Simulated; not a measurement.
# RuP2 (P2Ru-type): exact exchange against the cheap answer, part 2 of 3

Aim: see how the gap and pressure of RuP2 (P2Ru-type) move with the amount and range of exact exchange, and what each run costs.

DFT at several levels, plane waves, PAW.

### Step 4. r²SCAN0

input.yaml

```yaml
crystal:
  lattice:
    - [5.1128861041, 0.0, 0.0]
    - [0.0, 5.8877189725, 0.0]
    - [0.0, 0.0, 2.8749998341]
  atoms:
    - { symbol: P, position: [0.1618078398, 0.372470284, 0.0] }
    - { symbol: P, position: [0.8381921602, 0.627529716, 0.0] }
    - { symbol: P, position: [0.6618078398, 0.127529716, 0.5] }
    - { symbol: P, position: [0.3381921602, 0.872470284, 0.5] }
    - { symbol: Ru, position: [0.0, 0.0, 0.0] }
    - { symbol: Ru, position: [0.5, 0.5, 0.5] }
basis:
  ecutwfc: 500
  ecutrho_ratio: 4
kpoints:
  mp_grid: { grid: [4, 2, 4] }
hamiltonian:
  xc: r2scan0
scf:
  occupations: { method: gaussian, width: 0.05 }
  n_extra_bands: 15
output:
  forces: true
  stress: true
  eigenvalues: true
  populations: true
  dos: { projected: true, de: 0.02 }
  write_density: true
  write_potential: true
  elf: true
  volumetric_format: npy
```

Run with:

```bash
> dft run input.yaml --threads 4 --pin off --max-ram 8192MiB --backend cpu --events-out ev --progress --plain --runs-dir out
```

The program printed:

```text
Warning: output.stress: scf.convergence.dr2_threshold = 1e-7 eV (the SCF's general default) is looser than the 6e-10 eV advised for a printed stress (1e-10 eV for each atom of the cell: 6). What an SCF threshold leaves in a stress goes as its square root, and in the free energy as the threshold itself, and one threshold admits the most on a small cell: of the crystals measured, under no hybrid functional and no lock of the moments, on runs that ended without the residual-converged pass, on stresses that held no estimate of that error, the worst erred by over 100 MPa in a component at 1e-7 eV an atom and by under 5 at 1e-10. Set scf.convergence.dr2_threshold to 6e-10 eV or tighter. The threshold is an SCF's pass mark: one that does not reach it within its budget of iterations ends unconverged, or closes short of it on a stop that the run arms, and scf.convergence.dr2_threshold's page says what that costs each kind of run
Warning: output.stress: scf.exx.energy_threshold = 1e-6 eV is looser than the 6e-8 eV advised for a stress under a hybrid functional (1e-8 eV for each atom of the cell: 6). Every SCF of the exchange loop can meet its threshold on dr2 while the loop round them stops early: no threshold on dr2 bounds what that leaves in the stress. Set scf.exx.energy_threshold to 6e-8 eV or tighter. The threshold is the loop's pass mark: a loop that does not reach it within its budget of cycles ends unconverged, and scf.exx.energy_threshold's page has the law
Warning: RAYON_NUM_THREADS=4 ignored (pool sized by the plan → 4); use --threads N
scf.n_extra_bands = 15 over 26 filled bands (N_el = 52.0): the run solves 41 bands
Engine: dft, aarch64-unknown-linux-gnu
Pseudopotentials: kind: paw
Pseudopotential: P, paw, valence charge 5, recommended cutoff 500 eV (meta_gga), P.paw
Pseudopotential: Ru, paw, valence charge 16, recommended cutoff 500 eV (meta_gga), Ru.paw
Functional definition: r2SCAN0
  parameter a = 0.25
  parameter k0 = 0.174
  parameter k1 = 0.065
  parameter a1 = 4.9479
  exchange = (1 - a)*r2scan_x(k0 = k0, k1 = k1, a1 = a1) + a*exact_x
  correlation = r2scan_c
Crystal: 6 atoms, lattice volume = 86.547 Å³
Basis set: ecut = 500 eV, 2193 PW (Γ), exchange–correlation on 160×180×96 points (64 copies of the dense FFT grid, shifted against one another)
Bands: 41, of which v1, the nominal top of the filled ones, is band 26 counted from 1 (25 counted from 0)
Symmetry: 8 space group operations
Space group: Pnnm (ITA 58), of the structure as read, at distance tolerance 4.4e-5 Å
k-points: 18 of 32
Non-local potential: P, projectors of the file, l = 0: 2, l = 1: 2, l = 2: 2
Non-local potential: Ru, projectors of the file, l = 0: 3, l = 1: 2, l = 2: 2, l = 3: 1
PAW form: soft (Blöchl's): semilocal exchange-correlation on the pseudo side does not see the compensation charge
PAW frozen core: P, regenerated for the run's functional, and the local potential with it (the file was generated under x = pbe(κ = 0.804, μ = 0.2195149727645171), c = pbe(β = 0.06672455060314922))
PAW frozen core: Ru, regenerated for the run's functional, and the local potential with it (the file was generated under x = pbe(κ = 0.804, μ = 0.2195149727645171), c = pbe(β = 0.06672455060314922))
PAW one-centre angular grid: P, 302 points (default); XC on 160 Gauss nodes
PAW one-centre angular grid: Ru, 590 points (default); XC on 160 Gauss nodes
Initial density: superposition of atomic densities (neutral atoms: chi_scale 0, normalization atom), corrected by the library's trained network
Initial wavefunctions: pseudopotential atomic-orbital guess
Functional: x = r2scan, c = r2scan; τ floored in thin density (d = 2e-4 eV/Å³), warm-up for x = 0.75 r2scan + 0.25 exact, c = r2scan; τ floored in thin density (d = 2e-4 eV/Å³)
SCF iter   1: F=—  HF=-14822.143158 eV  |F-HF|=—  |Δ(HF+E_count)|=         —  Δρ=9.25e-3  dr2=5.85e-2  dr2_τ=8.97e-2  ethr=1.77e-3  ⟨swp⟩=10.5  Hψ=3458  notcnv=0
preconditioner: auto → none  [insulator: Δε(μ)=0.590 eV  Ē_g=11.459 eV  σ=0.050 eV  W_gap=1.00  n_scr=22 (ndim 8)  ℏωp=23.9 eV  f_vac=0.000  D(μ)=0.00/eV (n_scr^D=0)]
SCF iter   2: F=—  HF=-14822.242597 eV  |F-HF|=—  |Δ(HF+E_count)|=   9.94e-2  Δρ=8.52e-3  dr2=7.26e-2  dr2_τ=6.20e-3  ethr=1.13e-4  ⟨swp⟩=5.1  Hψ=2092  notcnv=0  defer=2
SCF iter   3: F=—  HF=-14822.234891 eV  |F-HF|=—  |Δ(HF+E_count)|=   7.71e-3  Δρ=4.21e-3  dr2=1.67e-2  dr2_τ=1.43e-3  ethr=1.13e-4  ⟨swp⟩=3.4  Hψ=1706  notcnv=0  defer=2
iter 4 solved again at ethr=2.28e-6 eV; its pass at ethr=3.20e-5 eV (dr2=1.19e-3 eV) is discarded
SCF iter   4: F=—  HF=-14822.233607 eV  |F-HF|=—  |Δ(HF+E_count)|=   1.28e-3  Δρ=1.42e-3  dr2=1.17e-3  dr2_τ=5.46e-5  ethr=2.28e-6  ⟨swp⟩=2.0  Hψ=2426  notcnv=0
SCF iter   5: F=-14822.233761 eV  HF=-14822.233753 eV  |F-HF|=7.73e-6  |Δ(HF+E_count)|=   1.47e-4  Δρ=2.92e-4  dr2=3.05e-5  dr2_τ=2.39e-6  ethr=2.25e-6  ⟨swp⟩=2.2  Hψ=1216  notcnv=0
SCF 1 stopped early in 5 iterations: F = -14822.233761 eV  dr2 = 3.05e-5
Initial density: handed on by an earlier stage of this run
Initial wavefunctions: those handed on with the density
Functional: x = 0.75 r2scan + 0.25 exact, c = r2scan; τ floored in thin density (d = 2e-4 eV/Å³)
Frozen-core exchange: fock
SCF iter   1: F=—  HF=-14818.883675 eV  |F-HF|=—  |Δ(HF+E_count)|=         —  Δρ=7.39e-3  dr2=3.17e-2  dr2_τ=1.84e-3  ethr=5.87e-7  ⟨swp⟩=8.1  Hψ=3756  notcnv=0
preconditioner: auto → none  [insulator: Δε(μ)=1.756 eV  Ē_g=13.537 eV  σ=0.050 eV  W_gap=1.00  n_scr=22 (ndim 8)  ℏωp=23.9 eV  f_vac=0.000  D(μ)=0.00/eV (n_scr^D=0)]
SCF iter   2: F=—  HF=-14818.872468 eV  |F-HF|=—  |Δ(HF+E_count)|=   1.12e-2  Δρ=2.77e-3  dr2=9.65e-3  dr2_τ=4.19e-4  ethr=5.87e-7  ⟨swp⟩=4.0  Hψ=2243  notcnv=0
SCF iter   3: F=—  HF=-14818.904289 eV  |F-HF|=—  |Δ(HF+E_count)|=   3.18e-2  Δρ=2.38e-3  dr2=2.07e-3  dr2_τ=1.53e-4  ethr=5.87e-7  ⟨swp⟩=4.0  Hψ=2066  notcnv=0
SCF iter   4: F=—  HF=-14818.906308 eV  |F-HF|=—  |Δ(HF+E_count)|=   2.02e-3  Δρ=9.90e-4  dr2=2.82e-4  dr2_τ=1.33e-5  ethr=5.87e-7  ⟨swp⟩=3.2  Hψ=1564  notcnv=0
[... 1 line left out ...]
Mixer restart at iter 5: flushing history
SCF iter   6: F=—  HF=-14818.906505 eV  |F-HF|=—  |Δ(HF+E_count)|=   2.24e-4  Δρ=2.25e-4  dr2=4.12e-5  dr2_τ=2.08e-6  ethr=3.84e-8  ⟨swp⟩=3.6  Hψ=1786  notcnv=0
SCF iter   7: F=—  HF=-14818.906552 eV  |F-HF|=—  |Δ(HF+E_count)|=   4.70e-5  Δρ=3.03e-4  dr2=1.37e-4  dr2_τ=9.51e-6  ethr=3.84e-8  ⟨swp⟩=4.0  Hψ=1747  notcnv=0  recentre
SCF iter   8: F=-14818.906516 eV  HF=-14818.906517 eV  |F-HF|=9.82e-7  |Δ(HF+E_count)|=   3.52e-5  Δρ=9.23e-5  dr2=3.59e-6  dr2_τ=1.13e-7  ethr=3.84e-8  ⟨swp⟩=3.3  Hψ=1585  notcnv=0
SCF 2 stopped early in 8 iterations: F = -14818.906516 eV  dr2 = 3.59e-6
  Residual-converged pass: ⟨swp⟩=4.0  Hψ=1807  notcnv=0  max |occ|·‖R‖ = 6.4e-6 eV (tolerance 6.7e-6 eV)  dr2=3.62e-6  dr2_τ=1.16e-7  dr2_onsite=1.49e-7  max |Δocc| = 2.9e-157
hybrid outer 1: dexx = +4.601e-2 eV, tail = 6.82e-5 eV
Frozen-core exchange: fock
SCF iter   1: F=—  HF=-14818.906707 eV  |F-HF|=—  |Δ(HF+E_count)|=         —  Δρ=6.93e-5  dr2=2.84e-6  dr2_τ=1.81e-6  ethr=6.56e-7  ⟨swp⟩=4.3  Hψ=1802  notcnv=0
preconditioner: auto → none  [insulator: Δε(μ)=1.863 eV  Ē_g=13.546 eV  σ=0.050 eV  W_gap=1.00  n_scr=22 (ndim 8)  ℏωp=23.9 eV  f_vac=0.000  D(μ)=0.00/eV (n_scr^D=0)]
SCF iter   2: F=—  HF=-14818.906708 eV  |F-HF|=—  |Δ(HF+E_count)|=   1.13e-6  Δρ=5.19e-5  dr2=2.23e-6  dr2_τ=3.14e-7  ethr=5.13e-9  ⟨swp⟩=3.1  Hψ=1487  notcnv=0  defer=1
SCF iter   3: F=—  HF=-14818.906708 eV  |F-HF|=—  |Δ(HF+E_count)|=   2.85e-7  Δρ=2.74e-5  dr2=1.22e-7  dr2_τ=4.40e-8  ethr=4.04e-9  ⟨swp⟩=2.4  Hψ=1228  notcnv=0  defer=2
SCF iter   4: F=—  HF=-14818.906708 eV  |F-HF|=—  |Δ(HF+E_count)|=   3.40e-8  Δρ=6.90e-6  dr2=4.73e-8  dr2_τ=5.72e-9  ethr=2.24e-10  ⟨swp⟩=3.9  Hψ=1660  notcnv=0  defer=1
SCF iter   5: F=—  HF=-14818.906708 eV  |F-HF|=—  |Δ(HF+E_count)|=   8.11e-9  Δρ=1.92e-6  dr2=5.24e-9  dr2_τ=5.15e-10  ethr=8.88e-11  ⟨swp⟩=3.4  Hψ=1429  notcnv=0  defer=1
SCF iter   6: F=-14818.906708 eV  HF=-14818.906708 eV  |F-HF|=1.06e-10  |Δ(HF+E_count)|=  3.86e-10  Δρ=3.80e-7  dr2=1.46e-10  dr2_τ=8.74e-12  ethr=9.71e-12  ⟨swp⟩=3.3  Hψ=1395  notcnv=0  defer=8
SCF 3 converged in 6 iterations: F = -14818.906708 eV  dr2 = 1.46e-10
  Residual-converged pass: ⟨swp⟩=3.0  Hψ=1463  notcnv=0  max |occ|·‖R‖ = 7.3e-7 eV (tolerance 7.7e-7 eV)  dr2=1.43e-10  dr2_τ=9.01e-12  dr2_onsite=2.82e-12  max |Δocc| = 1.1e-160
hybrid outer 2: dexx = +1.704e-6 eV, tail = 4.57e-8 eV, Δε = 2.41e-3 eV (about 7.31e-5 eV left of the loop's levels), ΔF = 1.13e-3 eV/Å (tail 4.40e-4)
hybrid SCF converged: 2 outer / 14 inner (+5 warm-up), last move |dexx| = 1.70e-6 eV, tail = 4.57e-8 eV
Stability not checked: this state was not tested for a lower state beside it, because the functional holds exact exchange (a hybrid, or Hartree-Fock), whose exchange loop this test does not read (fock_operator; see scf.lower_state_search)
Free energy (F): -14818.906709 eV
Frozen-core exchange: fock
Harris-Foulkes:  -14818.906709 eV  (|F-HF|=1.06e-10)
Internal energy: -14818.906709 eV  (E = F + TS)
E sigma→0 (E₀):  -14818.906709 eV
Fermi energy:    13.922492 eV
--- Per-component energies (eV) ---
  E_band       = -380.554547
  E_kinetic    = 1318.988842
  E_local      = -4198.574247  (includes V_loc(G=0)·N_el)
  E_nonlocal   = 810.248800
  E_hartree    = 1513.423098
  E_xc         = -472.443418
  E_vxc        = -612.970913  (∫ρ·V_xc dr)
  E_exx        = -165.017115  (= α·E_x^exact, valence–valence)
  E_paw        = -9226.413041  (= ΣΔE_a)
  E_vpaw       = -428.383974  (= ΣTr[D̂ρ^β])
  E_aug_tail   = 0.000195  (compensation charges beyond the density's cutoff)
  E_vtau       = 33.325466  (kinetic-family band-sum trace: ∫τ·v_τ [+ j·A + Jᵃ·Aᵃ] dr)
  E_ewald      = -4397.224817
  E_core_change = -1.895005  (= ΣΔE_core)
  E_smearing   = -0.000000  (= −TS)
  E_closure    = 0.000000  (closes the sum)
  Σ components = -14818.906709   (vs F -14818.906709, Δ=3.64e-12)
--- Forces (eV/Å), atoms counted from 1 ---
  atom   1  P      0.22315989     0.27756675     0.00000000
  atom   2  P     -0.22315989    -0.27756675     0.00000000
  atom   3  P      0.22315989    -0.27756675     0.00000000
  atom   4  P     -0.22315989     0.27756675     0.00000000
  atom   5  Ru    -0.00000000     0.00000000     0.00000000
  atom   6  Ru     0.00000000     0.00000000     0.00000000
  max |Σ_I F_I| component: 5.55e-17 eV/Å
--- Stress (GPa, compression-positive) ---
       -5.718570       0.000000       0.000000
        0.000000      -2.895765       0.000000
        0.000000       0.000000      -3.220381
  P = ⅓ Tr σ = -3.9449 GPa (-39.449 kbar)
--- Band table (eV; the first three rows and the last of 18) ---
  k-point 0: bands = ["-64.9413", "-64.9411", "-33.1706", "-33.1664", "-32.9526", "-32.9506", "-32.8886", "-32.8838", "-2.9746", "-0.8289", "1.9795", "2.6630", "5.4414", "6.7171", "7.4985", "8.2905", "8.8647", "9.8029", "9.9046", "10.5109", "10.6936", "10.7340", "11.3026", "11.9103", "12.0533", "12.1515", "16.0222", "17.8310", "18.2757", "18.7734", "19.6666", "20.8248", "21.9356", "22.1478", "22.4748", "22.9937", "24.4862", "25.3907", "25.7360", "25.7915", "26.4091"]
  k-point 1: bands = ["-64.9250", "-64.9249", "-33.1490", "-33.1461", "-33.1407", "-33.1405", "-32.8722", "-32.8687", "-1.8449", "0.0910", "2.5504", "2.9741", "6.5029", "7.3500", "8.0516", "8.2938", "8.3844", "8.7406", "9.0681", "9.8756", "10.1758", "11.0354", "11.1693", "11.5823", "11.8787", "12.0327", "14.8541", "15.3226", "17.8688", "17.9096", "18.6728", "20.3952", "20.8651", "21.6449", "21.8171", "23.1210", "24.2456", "25.0656", "25.3841", "25.9118", "26.5175"]
  k-point 2: bands = ["-64.9091", "-64.9091", "-33.3290", "-33.3290", "-33.1235", "-33.1235", "-32.8527", "-32.8527", "0.6796", "0.6796", "3.2192", "3.2192", "5.8085", "5.8085", "7.3139", "7.3139", "8.6612", "8.6612", "9.9716", "9.9716", "10.0872", "10.0872", "11.7407", "11.7407", "11.7958", "11.7958", "15.8460", "15.8460", "18.0253", "18.0253", "18.4335", "18.4335", "19.2936", "19.2936", "20.7591", "20.7591", "24.5578", "24.5578", "25.0784", "25.0784", "26.7661"]
  k-point 17: bands = ["-64.9098", "-64.9098", "-33.3277", "-33.3277", "-33.1220", "-33.1220", "-32.8557", "-32.8557", "0.5566", "0.5566", "3.9306", "3.9306", "5.8245", "5.8245", "6.8667", "6.8667", "8.3137", "8.3137", "9.0278", "9.0278", "10.4869", "10.4869", "10.9562", "10.9562", "12.6035", "12.6035", "16.3736", "16.3736", "17.5729", "17.5729", "19.9036", "19.9036", "20.3017", "20.3017", "21.8527", "21.8527", "22.4519", "22.4519", "23.7432", "23.7432", "25.2313"]
--- Löwdin populations: 6 sites ---
  site symbol       q [e]
     0      P      4.8851
     1      P      4.8851
     2      P      4.8851
     3      P      4.8851
     4     Ru     15.9658
     5     Ru     15.9658
  spilling = 0.010154 (of n_electrons = 52.000000)
```

Wall time 33 s (4 threads of Arm Neoverse V1, shared host); peak memory 1.7 GiB.

Result: volume 14.424 Å³/atom, pressure -3.94 GPa, mesh gap 1.86 eV.

The density of states, summed over windows 1 eV wide (valence-band top at zero):

| from | to | total | Ru 4d | P 3p |
| --- | --- | --- | --- | --- |
| -7 | -6 | 3.41 | 1.01 | 2.13 |
| -6 | -5 | 2.78 | 1.20 | 1.38 |
| -5 | -4 | 3.32 | 1.49 | 1.56 |
| -4 | -3 | 4.50 | 2.18 | 1.94 |
| -3 | -2 | 5.82 | 3.99 | 1.47 |
| -2 | -1 | 5.08 | 2.90 | 1.87 |
| -1 | 0 | 2.64 | 1.07 | 1.37 |
| 0 | 1 | 0.00 | 0.00 | 0.00 |
| 1 | 2 | 0.00 | 0.00 | 0.00 |
| 2 | 3 | 0.91 | 0.45 | 0.40 |
| 3 | 4 | 2.36 | 1.04 | 1.08 |
| 4 | 5 | 3.20 | 1.14 | 1.34 |

The projection uses the shells of the potentials' files: it has no valence p orbitals on Ru, so such weight is missing from the shares.

Density in a lattice plane of the grid's cell (edges 5.11 and 5.89 Å, at 0.000 of the third edge), which holds P and Ru.

Values in e/Å³, 12 rows by 10 columns:
```
6.33 3.07 0.49 0.31 0.19 0.10 0.09 0.16 0.47 2.98
0.79 0.49 0.28 0.25 0.17 0.09 0.08 0.17 0.41 0.66
0.51 0.21 0.13 0.13 0.12 0.10 0.14 0.35 0.71 0.87
0.58 0.19 0.09 0.10 0.12 0.16 0.29 0.60 0.22 0.43
0.71 0.34 0.21 0.20 0.21 0.25 0.40 0.74 0.29 0.46
0.80 0.72 0.58 0.49 0.35 0.30 0.35 0.49 0.58 0.72
0.71 0.46 0.29 0.74 0.40 0.25 0.21 0.20 0.21 0.34
0.58 0.43 0.22 0.60 0.29 0.16 0.12 0.10 0.09 0.19
0.51 0.87 0.71 0.35 0.14 0.10 0.12 0.13 0.13 0.21
0.79 0.66 0.41 0.17 0.08 0.09 0.17 0.25 0.28 0.49
6.33 2.98 0.47 0.16 0.09 0.10 0.19 0.31 0.49 3.07
9.98 6.09 0.67 0.24 0.14 0.10 0.14 0.24 0.67 6.09
```
Columns run along the first of these edges and rows up along the second, over one cell in 10 and 12 even steps from the bottom left corner. Atoms in the plane (fractional): P at (0.16, 0.37), P at (0.84, 0.63), Ru at (0.00, 0.00).

ELF in the same plane.

Values, 12 rows by 10 columns:
```
0.60 0.56 0.24 0.53 0.31 0.07 0.07 0.22 0.27 0.51
0.23 0.26 0.32 0.42 0.22 0.06 0.05 0.33 0.59 0.32
0.72 0.28 0.14 0.13 0.10 0.08 0.20 0.58 0.83 0.91
0.74 0.27 0.04 0.07 0.11 0.18 0.50 0.63 0.01 0.20
0.85 0.56 0.29 0.31 0.26 0.29 0.59 0.79 0.07 0.28
0.93 0.82 0.60 0.73 0.46 0.33 0.46 0.73 0.60 0.82
0.85 0.28 0.07 0.79 0.59 0.29 0.26 0.31 0.29 0.56
0.74 0.20 0.01 0.63 0.50 0.18 0.11 0.07 0.04 0.27
0.72 0.91 0.83 0.58 0.20 0.08 0.10 0.13 0.14 0.28
0.23 0.32 0.59 0.33 0.05 0.06 0.22 0.42 0.32 0.26
0.60 0.51 0.27 0.22 0.07 0.07 0.31 0.53 0.24 0.56
0.13 0.64 0.25 0.37 0.20 0.07 0.20 0.37 0.25 0.64
```
Columns run along the first of these edges and rows up along the second, over one cell in 10 and 12 even steps from the bottom left corner. Atoms in the plane (fractional): P at (0.16, 0.37), P at (0.84, 0.63), Ru at (0.00, 0.00).

Both are smooth fields of the valence electrons: close to the nuclei they are not physical.

Maxima of ELF outside the ion cores: 0.93 in the shell around P, 0.7 Å from P; 0.93 on the P–P line, 1.1 Å from P; 0.84 on the P–Ru line, 0.8 Å from P.

(Part 2 of 3 ends here.)
